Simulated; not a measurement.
# Notes on CaZn2As2

```
As Ca Zn
1.0
     4.16020    0.00000    0.00000
    -2.08010    3.60284    0.00000
     0.00000    0.00000    7.00697
As Ca Zn
2 1 2
Direct
  0.33330 0.66670 0.25830
  0.66670 0.33330 0.74170
  0.00000 0.00000 0.00000
  0.33330 0.66670 0.63030
  0.66670 0.33330 0.36970
```

Level: PBE, spin-orbit coupling; 420 eV; 7×7×4 Γ-centred mesh; fermi-dirac occupations (width 0.1 eV); the program, fixed geometry.

The state carries no moments; the state need not be the lowest.

What is the formation energy?

-0.66 eV an atom against the elements' usual phases (free molecules for gases, crystals otherwise, with no correction for O₂ or N₂), so it is bound against them; other compounds may still compete. Relaxing would lower it.

Which atom feels the largest force, and which way?

The largest is on As1 (and as large on other atoms): 0.07 eV/Å, components (0.00, 0.00, -0.07). It makes 108° with the line to a nearest neighbour, Zn5 at 2.53 Å.

How is the charge shared?

Bader charges in e: Ca +1.38, Zn +0.49, As -1.18. In the mean Ca gives up most and As takes most.

What does the stress say?

The pressure is 1.1 GPa (compression positive), so with the atoms held at these fractions the cell would first expand.

Metal or insulator? Give the gap.

The gap is 0.35 eV, direct at the points sampled. A semilocal functional usually gives too small a gap.

Origin: a database entry at a rescaled volume.

Cost: the run behind this (5 atoms in its input) needed 2 min (wall time) on 2 threads (processor not recorded). The program was a development build.
